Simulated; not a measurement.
**What spin–orbit coupling does to the bands of AgF**

```
CELL_PARAMETERS angstrom
0.00000 2.46089 2.46089
2.46089 0.00000 2.46089
2.46089 2.46089 0.00000
ATOMIC_POSITIONS crystal
Ag 0.00000 0.00000 0.00000
F 0.50000 0.50000 0.50000
```

Atom numbers follow the list: Ag1, F2.

The cell is the one relaxed in the Materials Project (mp-7592), not relaxed further here; entries there can be hypothetical.

Methods: DFT, PBE, all-electron LAPW, scalar-relativistic; DFT, PBE, all-electron LAPW, Dirac equation with spin-orbit coupling.

Sampling and basis: a Γ-centred 13×13×13 k mesh, Fermi–Dirac smearing of 0.05 eV, basis error target 0.5 meV/atom, no spin polarisation.

Levels between -6 and 4 eV, each run counted from its own valence-band top where it has a gap, else its Fermi level. Scalar levels are listed once for both spins; with the coupling every spinor state is counted. Levels near the edges of the range can cross them.

Q: At Γ (0.000, 0.000, 0.000) the scalar-relativistic levels are -3.44 (×3), -2.00 (×3), -1.63 (×2), -0.60. What are they with spin–orbit coupling?

A: -3.52 (×2), -3.45 (×4), -2.26 (×4), -1.82 (×2), -1.55 (×4), -0.64 (×2).

Q: At W (0.500, 0.250, 0.750) the scalar-relativistic levels are -4.61, -4.45 (×2), -1.63 (×2), -1.53, -1.19, -0.52. What are they with spin–orbit coupling?

A: -4.65 (×2), -4.49 (×2), -4.48 (×2), -1.84 (×2), -1.82 (×2), -1.42 (×2), -1.09 (×2), -0.51 (×2).

Q: At L (0.500, 0.500, 0.500) the scalar-relativistic levels are -5.53, -4.63 (×2), -1.42 (×2), -1.32, -0.11 (×2). What are they with spin–orbit coupling?

A: -5.56 (×2), -4.69 (×2), -4.66 (×2), -1.59 (×2), -1.56 (×2), -1.19 (×2), -0.11 (×2), -0.10 (×2).

Of two timed runs behind this (inputs of 2 atoms), the shorter needed 19 s of wall time and the longer 2.8 min, on one thread (processor not recorded). The program was a development build.
